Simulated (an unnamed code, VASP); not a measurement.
## Two plane-wave programs on MgTe

Contents of INCAR:

```
PREC     = Accurate       # precision mode
ENCUT    = 520            # plane-wave cutoff, eV
EDIFF    = 1E-7           # SCF threshold, eV
ISMEAR   = 0              # smearing method
SIGMA    = 0.05           # smearing width, eV
LREAL    = False          # projectors in reciprocal space
LASPH    = True           # aspherical terms in the spheres
NELM     = 80             # most SCF steps
ALGO     = Fast           # electronic algorithm
ISIF     = 2              # what is computed and relaxed
LWAVE    = False          # write WAVECAR
LCHARG   = True           # write CHGCAR
GGA      = PS             # functional
LELF     = True           # ELF
LVHAR    = True         
NBANDS   = 11             # bands
```

The input KPOINTS:

```
Automatic mesh
0
Gamma
  12 12 12
```

Contents of POSCAR:

```
MgTe
1.0
    0.0000000000      2.9723952200      2.9723952200
    2.9723952200      0.0000000000      2.9723952200
    2.9723952200      2.9723952200      0.0000000000
Mg Te
1 1
Direct
    0.0000000000      0.0000000000      0.0000000000
    0.5000000000      0.5000000000      0.5000000000
```

Input for the unnamed code:

```yaml
crystal:
  lattice:
    - [0.0, 2.97239522, 2.97239522]
    - [2.97239522, 0.0, 2.97239522]
    - [2.97239522, 2.97239522, 0.0]
  atoms:
    - { symbol: Mg, position: [0.0, 0.0, 0.0] }
    - { symbol: Te, position: [0.5, 0.5, 0.5] }
basis:
  ecutwfc: 420
kpoints:
  mp_grid: { grid: [12, 12, 12] }
hamiltonian:
  xc: pbesol
scf:
  occupations: { method: gaussian, width: 0.05 }
output:
  forces: true
  stress: true
  eigenvalues: true
```

The cell comes from a database or a generator and needn't be the stable form of this composition.

Alike in both runs: task single point; functional PBEsol; k mesh 12 × 12 × 12; occupations gaussian, width 0.05 eV; no spin polarisation.

```csv
,VASP,unnamed code
version,VASP 6.6.1,unnamed code
potentials or method,"VASP PAW PBE potentials, release 64 (Mg, Te)","scalar-relativistic, plane waves, PAW"
plane-wave cutoff (eV),520,420
valence electrons in the cell,8,26
```

|  | VASP | unnamed code | unnamed code less VASP |
| --- | --- | --- | --- |
| gap on the k mesh at the Fermi level (eV) | 0.42 | 0.44 | +0.017 |
| least direct gap on the mesh (eV) | 2.12 | 2.12 | -0.001 |
| pressure (GPa) | -1.0 | -1.0 | 0.00 |

With one functional, cell and mesh, what is left measures potentials, basis and numerics. The two sets of potentials don't hold the same shells in valence.

Caveats: the PAW data sets were made with another functional, which shifts forces and pressure a little (VASP); spin-orbit coupling is left out, which moves the levels of the heavy elements. PBEsol gaps usually lie below the measured ones, often by a third to a half. A k mesh can miss the band edges.
